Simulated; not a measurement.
HfI₄ — field gradients at the nuclei

The cell is a computed structure from the Materials Project (it need not be an observed phase) whose atoms were relaxed with PBE, the cell held.

Space group C2/c (No. 15); a = 12.1837, b = 12.1484, c = 13.0725 Å, β = 116.06°.

```
site  Wyckoff  site symmetry       x       y       z
  Hf       8f              1  0.5761  0.3636  0.6247
  I5       8f              1  0.5604  0.3874  0.1175
  I6       8f              1  0.8327  0.1153  0.1329
  I8       8f              1  0.3039  0.1213  0.1384
 I11       8f              1  0.4487  0.8580  0.3888
```

One atom of each set is listed; the run and its k-mesh use a cell of 20 atoms with edges of 8.60, 8.60, 13.07 Å.

Computed with an electronic-structure code: DFT, PBE, plane waves and PAW, scalar-relativistic, 420 eV cutoff, Γ-centred 4×4×3 k-points, Fermi–Dirac smearing 0.01 eV.

Conventions: |V_zz| ≥ |V_yy| ≥ |V_xx|, η = (V_xx − V_yy)/V_zz, C_Q = eQV_zz/h.

179Hf: I = 9/2, Q = 3793 mb; ¹²⁷I: I = 5/2, Q = -688.2 mb. Quadrupole moments are those of Pyykkö's year-2017 table.

Task: What field gradients does the calculation give at each kind of site?

Result: 

| site | atoms | first shell | V_zz (10²¹ V/m²) | η | C_Q (MHz) |
| --- | --- | --- | --- | --- | --- |
| Hf | 4 | 6 I at 2.71–3.03 Å | -6.66 | 0.53 | -611 |
| I5 | 4 | 2 Hf at 2.87–3.03 Å, angle 98° | -26.8 | 0.48 | 447 |
| I6 | 4 | 2 Hf at 2.87–3.02 Å, angle 97° | -26.5 | 0.48 | 442 |
| I8 | 4 | 1 Hf at 2.71 Å | 18.71 | 0.51 | -311 |
| I11 | 4 | 1 Hf at 2.71 Å | 18.29 | 0.45 | -304 |

At I5 and I6 V_zz stands upright on the plane of its two bonds (within 5°) in each case. At I8 and I11 V_zz points along its bond to Hf (within 4°) in each case.

Without spin–orbit coupling the gradients at and beside Hf and I can be off by some per cent, at some sites by more.

The relaxation (4 steps) took 8.7 min of wall time (34 min of CPU time) and 5.2 GiB at its peak, on 4 threads of Arm Neoverse N1 (aarch64; 36 cores open to the job, memory cap 8.0 GiB, no GPU), a shared host with a load of 0.8 a core.
